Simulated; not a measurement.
K₂H₆PbO₆: Field gradients at the nuclei

The cell is a computed structure from the Materials Project (it need not be an observed phase), atoms as given.

```cif
data_K2H6PbO6
_symmetry_space_group_name_H-M 'R-3:H'
_symmetry_Int_Tables_number 148
_cell_length_a 6.7192
_cell_length_b 6.7192
_cell_length_c 13.2493
_cell_angle_alpha 90.000
_cell_angle_beta 90.000
_cell_angle_gamma 120.000
loop_
_atom_site_label
_atom_site_type_symbol
_atom_site_symmetry_multiplicity
_atom_site_Wyckoff_symbol
_atom_site_fract_x
_atom_site_fract_y
_atom_site_fract_z
K K 6 c 0.0000 0.0000 0.7144
H H 18 f 0.6716 0.7875 0.5308
Pb Pb 3 a 0.0000 0.0000 0.0000
O O 18 f 0.6385 0.8895 0.5728
```

One atom of each set is listed; the run and its k-mesh use a cell of 15 atoms with edges of 5.88, 5.88, 5.88 Å.

The numbers come from a DFT calculation (r2SCAN, plane waves and PAW, scalar-relativistic, 500 eV cutoff, Γ-centred 4×4×4 k-points, Fermi–Dirac smearing 0.02 eV).

C_Q = eQV_zz/h, which is 24.18 MHz for Q = 1 b and V_zz = 10²¹ V/m²; η = (V_xx − V_yy)/V_zz.

⁴¹K: I = 3/2, Q = 73.40 mb; ²H: I = 1, Q = 2.858 mb; ¹⁷O: I = 5/2, Q = -25.58 mb. Nuclear quadrupole moments: year-2017 set (Pyykkö).

Problem. Give the quadrupolar parameters of the distinct sites.

Solution. 

```json
{"site": "K", "atoms": "2", "first shell": "9 O at 2.86–3.13 Å", "V_zz (10²¹ V/m²)": "-0.47", "η": "0.00", "C_Q (MHz)": "-0.835"}
{"site": "H", "atoms": "6", "first shell": "1 O at 0.99 Å; also 1 O at 1.92 Å", "V_zz (10²¹ V/m²)": "3.35", "η": "0.06", "C_Q (MHz)": "0.231"}
{"site": "Pb", "atoms": "1", "first shell": "6 O at 2.22 Å", "V_zz (10²¹ V/m²)": "-3.49", "η": "0.00", "C_Q (MHz)": "–"}
{"site": "O", "atoms": "6", "first shell": "1 H at 0.99 Å, 1 Pb at 2.22 Å; also 1 H at 1.92 Å, 3 K at 2.86–3.13 Å", "V_zz (10²¹ V/m²)": "-11.26", "η": "0.83", "C_Q (MHz)": "6.97"}
```

An axis of threefold or higher order runs through K and Pb, so V_zz lies along it and η is zero. At H V_zz points along its bond to O (within 1°).

Pb has no stable isotope with a ground-state quadrupole moment in the table, so no C_Q is given.

The largest force is 0.5 eV/Å, so the atoms aren't at the calculated equilibrium and relaxing them would move these values. Spin–orbit coupling is left out, which by the program's warning shifts gradients at and beside Pb by some per cent, and by up to a factor of two.

The run behind this (15 atoms in its input) took 13 s (wall time) on one thread of Intel Xeon 6975P-C (Granite Rapids). The command was `dft run input.yaml --threads 1 --pin off --max-ram 2560MiB --backend cpu --events-out ev --progress --plain --runs-dir out`. The host was shared, and the program was a development build.
